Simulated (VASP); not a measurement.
A run of VASP 6.6.1 is set up as follows.

Contents of INCAR:

```
SYSTEM = SnS
ALGO = Normal
EDIFF = 1E-6
ENCUT = 520
GGA = PS
ISIF = 2
ISMEAR = 0
LASPH = .True.
LCHARG = .False.
LREAL = .False.
LWAVE = .False.
NBANDS = 17
NELM = 100
PREC = Accurate
SIGMA = 0.02
```

The input KPOINTS:

```
k-points
0
Gamma
  8 8 8
  0 0 0
```

POSCAR

```
SnS
1.0
    0.0000000000      2.8698776134      2.8698776134
    2.8698776134      0.0000000000      2.8698776134
    2.8698776134      2.8698776134      0.0000000000
Sn S
1 1
Direct
    0.5000000000      0.5000000000      0.5000000000
    0.0000000000      0.0000000000      0.0000000000
```

Potentials or basis: VASP PAW PBE potentials, release 64 (Sn_d, S).

Launch:

```bash
$ cat potpaw_PBE.64/Sn_d/POTCAR potpaw_PBE.64/S/POTCAR > POTCAR
$ mpirun -np 1 vasp_std > vasp.out
```

Question: Estimate the pressure.

Answer: 0.0 GPa.

Question: Estimate the band gap on the k mesh.

Answer: 0.70 eV, indirect (least direct gap 0.84 eV).

Caveat: the PAW data sets were made with another functional, which shifts forces and pressure a little; spin-orbit coupling is left out, which moves the levels of the heavy elements. A k mesh can miss the band edges.

Cost: the PBEsol single point behind this (2 atoms in its input) took 18 s of wall time on one MPI rank of Intel Xeon Platinum 8488C (Sapphire Rapids). The host was shared, so the time is rough.
